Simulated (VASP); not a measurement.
**NbB2: single point with PBEsol**

NbB2:

```
Nb B
1.0
     3.08600    0.00000    0.00000
    -1.54300    2.67255    0.00000
     0.00000    0.00000    3.30600
Nb B
1 2
Direct
  0.00000 0.00000 0.00000
  0.33333 0.66667 0.50000
  0.66667 0.33333 0.50000
```

```json
{
 "Program": "VASP 6.6.1",
 "Task": "single point",
 "Functional": "PBEsol",
 "Potentials or basis": "VASP PAW PBE potentials, release 64 (Nb_sv, B)",
 "Cutoff": "600 eV",
 "k mesh": "12 × 12 × 10",
 "Occupations": "gaussian, width 0.1 eV",
 "Spin": "no spin polarisation",
 "Further INCAR settings": "ALGO = Fast; EDIFF = 1e-07; NBANDS = 16"
}
```

* Pressure: 0.3 GPa
* Band gap on the k mesh: none (metal or under the smearing width)

Stress tensor (GPa, compression positive):
```
 1.04  0.00  0.00
 0.00  1.04  0.00
 0.00  0.00 -1.30
```

Levels at points of the mesh, in eV from the Fermi level:
| k point | band 7 | band 8 | band 9 | band 10 | band 11 | band 12 |
| --- | --- | --- | --- | --- | --- | --- |
| (0.00, 0.00, 0.00) | -4.37 | -4.37 | -3.20 | 1.26 | 1.26 | 3.16 |
| (0.50, 0.00, 0.00) | -5.31 | -4.56 | -4.29 | 0.31 | 1.72 | 2.62 |
| (0.00, 0.00, 0.50) | -1.99 | -1.99 | -1.80 | -1.80 | -1.22 | -1.22 |
| (0.50, 0.00, 0.50) | -6.33 | -5.91 | -3.43 | 2.15 | 2.99 | 3.59 |

It took 110 s on 1 thread of Intel(R) Xeon(R) Platinum 8488C (Sapphire Rapids), with other jobs on the host, peak memory 0.19 GiB.

Caveat: the PAW data sets were made with another functional, which shifts forces and pressure a little.
